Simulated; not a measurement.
Input, command and steps of a relaxation.

```yaml
crystal:
  lattice:
    - [1.5427480023, 2.6721179232, 0.0]
    - [0.0, 0.0, 4.91088996]
    - [4.6282440068, -2.6721179233, 0.0]
  atoms:
    - { symbol: Zr, position: [0.5, 0.25, 0.8333333333] }
    - { symbol: Ti, position: [0.0, 0.25, 0.3333333333] }
    - { symbol: Zr, position: [0.5, 0.75, 0.1666666667] }
    - { symbol: Ti, position: [0.0, 0.75, 0.6666666667] }
basis:
  ecutwfc: 420
kpoints:
  mp_grid: { grid: [14, 8, 8] }
hamiltonian:
  xc: pbe
scf:
  occupations: { method: gaussian, width: 0.1 }
output:
  forces: true
  stress: true
  eigenvalues: true
  write_density: true
  write_potential: true
  elf: true
  volumetric_format: npy
relax:
  adjacent_minimum: "off"
  f_tol: 0.015
  max_steps: 60
  cell: { stress_tol: 0.15 }
```

```bash
dft run input.yaml --threads 1 --pin off --max-ram 2560MiB --backend cpu --events-out ev --progress --plain --runs-dir out
```

The calculation used DFT PBE, scalar-relativistic, plane waves, PAW.

Of 6 frames 5 are shown, positions in Å and forces in eV/Å; the SCF threshold varies from step to step. Steps run on the plane waves of an earlier cell, with a Pulay correction in the pressure. The basis is chosen afresh for the last frame, the zero of the energies, and at times for earlier ones too; energy and pressure step there, also at an unchanged geometry. The mark taken_back stands on steps that the optimiser undid.

```xyz
4
Lattice="1.5427 2.6721 0.0000 0.0000 0.0000 4.9109 4.6282 -2.6721 0.0000" Properties=species:S:1:pos:R:3:forces:R:3 pbc="T T T" step=1 free_energy_over_end_meV_per_atom=15.04 pressure_GPa=0.92
Zr    4.6282   -0.8907    1.2277   -0.5057    0.2920    0.0000
Ti    1.5427   -0.8907    1.2277    0.3886   -0.2244    0.0000
Zr    1.5427    0.8907    3.6832    0.5057   -0.2920    0.0000
Ti    3.0855   -1.7814    3.6832   -0.3886    0.2244    0.0000
4
Lattice="1.5634 2.7079 0.0000 0.0000 0.0000 4.9517 4.6272 -2.6715 0.0000" Properties=species:S:1:pos:R:3:forces:R:3 pbc="T T T" step=2 free_energy_over_end_meV_per_atom=17.39 pressure_GPa=-0.83 taken_back
Zr    4.5126   -0.8001    1.2379    0.4682   -0.2703    0.0000
Ti    1.6073   -0.9280    1.2379   -0.4424    0.2554    0.0000
Zr    1.6780    0.8365    3.7138   -0.4682    0.2703    0.0000
Ti    3.0199   -1.7436    3.7138    0.4424   -0.2554    0.0000
4
Lattice="1.5562 2.6954 0.0000 0.0000 0.0000 4.9164 4.6323 -2.6745 0.0000" Properties=species:S:1:pos:R:3:forces:R:3 pbc="T T T" step=3 free_energy_over_end_meV_per_atom=0.40 pressure_GPa=-0.31
Zr    4.5771   -0.8457    1.2291   -0.0259    0.0150    0.0000
Ti    1.5706   -0.9068    1.2291   -0.0095    0.0055    0.0000
Zr    1.6113    0.8666    3.6873    0.0259   -0.0150    0.0000
Ti    3.0617   -1.7677    3.6873    0.0095   -0.0055    0.0000
4
Lattice="1.5574 2.6975 0.0000 0.0000 0.0000 4.8810 4.6352 -2.6761 0.0000" Properties=species:S:1:pos:R:3:forces:R:3 pbc="T T T" step=4 free_energy_over_end_meV_per_atom=0.21 pressure_GPa=0.30
Zr    4.5724   -0.8416    1.2203    0.0030   -0.0017    0.0000
Ti    1.5681   -0.9053    1.2203   -0.0076    0.0044    0.0000
Zr    1.6201    0.8629    3.6608   -0.0030    0.0017    0.0000
Ti    3.0671   -1.7708    3.6608    0.0076   -0.0044    0.0000
4
Lattice="1.5619 2.7053 0.0000 0.0000 0.0000 4.8927 4.6244 -2.6699 0.0000" Properties=species:S:1:pos:R:3:forces:R:3 pbc="T T T" step=6 free_energy_over_end_meV_per_atom=0.00 pressure_GPa=-0.01
Zr    4.5637   -0.8313    1.2232   -0.0011    0.0006    0.0000
Ti    1.5607   -0.9011    1.2232   -0.0054    0.0031    0.0000
Zr    1.6226    0.8667    3.6695    0.0011   -0.0006    0.0000
Ti    3.0637   -1.7688    3.6695    0.0054   -0.0031    0.0000
```

The run took 2.7 min on 1 thread of Intel(R) Xeon(R) Platinum 8375C CPU @ 2.90GHz (Ice Lake), with other jobs on the host, peak memory 0.72 GiB.